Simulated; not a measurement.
Input and command of a calculation (plane waves; scalar-relativistic PAW potentials unless the input names others):

```yaml
crystal:
  lattice:
    - [0.0, 1.7784442586, 1.7784442586]
    - [1.7784442586, 0.0, 1.7784442586]
    - [1.7784442586, 1.7784442586, 0.0]
  atoms:
    - { symbol: C, position: [0.5, 0.5, 0.5] }
    - { symbol: C, position: [0.75, 0.75, 0.75] }
basis:
  ecutwfc: 420
kpoints:
  mp_grid: { grid: [1, 1, 1] }
hamiltonian:
  xc: pbe
  dispersion: d3bj
scf:
  occupations: { method: gaussian, width: 0.02 }
  max_iter: 50
output:
  forces: true
  eigenvalues: true
  stress: true
```

```bash
dft run input.yaml --threads 4 --pin off --max-ram 10240MiB --backend cpu --events-out ev --progress --plain --runs-dir out
```

Abridged log:
```
Basis set: ecut = 420 eV, 229 PW (Γ), exchange–correlation on 36×36×36 points (8 copies of the dense FFT grid, shifted against one another)
Bands: 8, of which v1, the nominal top of the filled ones, is band 4 counted from 1 (3 counted from 0)
Symmetry: 48 space group operations
k-points: 1
SCF iter   1: F=—  HF=-472.958147 eV  |F-HF|=—  |Δ(HF+E_count)|=         —  Δρ=1.88e-1  dr2=2.38e0  ethr=1.77e-3  ⟨swp⟩=4.0  Hψ=50  notcnv=0
SCF iter   2: F=—  HF=-472.102541 eV  |F-HF|=—  |Δ(HF+E_count)|=   8.56e-1  Δρ=7.91e-2  dr2=3.92e-1  ethr=1.77e-3  ⟨swp⟩=2.0  Hψ=23  notcnv=0
SCF iter   3: F=—  HF=-471.966585 eV  |F-HF|=—  |Δ(HF+E_count)|=   1.36e-1  Δρ=5.96e-3  dr2=9.92e-4  ethr=1.77e-3  ⟨swp⟩=2.0  Hψ=16  notcnv=0
SCF iter   4: F=—  HF=-471.967253 eV  |F-HF|=—  |Δ(HF+E_count)|=   6.68e-4  Δρ=2.22e-4  dr2=1.69e-6  ethr=1.24e-5  ⟨swp⟩=2.0  Hψ=16  notcnv=0
SCF iter   5: F=—  HF=-471.967264 eV  |F-HF|=—  |Δ(HF+E_count)|=   1.04e-5  Δρ=2.65e-5  dr2=3.04e-8  ethr=2.11e-8  ⟨swp⟩=2.0  Hψ=12  notcnv=0
SCF iter   6: F=-471.967264 eV  HF=-471.967264 eV  |F-HF|=1.01e-11  |Δ(HF+E_count)|=   5.58e-8  Δρ=8.37e-7  dr2=3.35e-11  ethr=3.79e-10  ⟨swp⟩=2.0  Hψ=28  notcnv=0
SCF 1 converged in 6 iterations: F = -471.967264 eV  dr2 = 3.35e-11
SCF converged after 6 iterations
Free energy (F): -471.967264 eV
Harris-Foulkes:  -471.967264 eV  (|F-HF|=1.01e-11)
Internal energy: -471.967264 eV  (E = F + TS)
E sigma→0 (E₀):  -471.967264 eV
Fermi energy:    18.027223 eV
  E_disp       = -0.385837  (pairwise vdW)
--- Forces (eV/Å), atoms counted from 1 ---
  atom   1  C      0.00000000     0.00000000     0.00000000
  atom   2  C      0.00000000     0.00000000     0.00000000
--- Stress (GPa, compression-positive) ---
      333.513715       0.000000       0.000000
        0.000000     333.513715       0.000000
        0.000000       0.000000     333.513715
  P = ⅓ Tr σ = 333.5137 GPa (3335.137 kbar)
```

**Question.** What is wrong with this input?

**Answer.** The fault is one k-point for a small cell (kpoints.mp_grid.grid: [12, 12, 12] → [1, 1, 1], the first being the value of the sound run). Setting it back cures it. The run converged all the same, with an energy at zero smearing 15.0 eV/atom above the reference's, pressure 333.51 GPa, largest force 0.000 eV/Å, gap on the mesh 5.24 eV, so convergence alone doesn't show that an input is right. A reference run on usual settings, whose relaxation ended at this geometry, converged, and the end of its own relaxation has pressure 0.00 GPa, largest force 0.000 eV/Å, gap on the mesh 4.18 eV.

The run took 0.13 s on 4 threads of Intel(R) Xeon(R) Platinum 8488C (Sapphire Rapids), on a shared host, peak memory 0.29 GiB.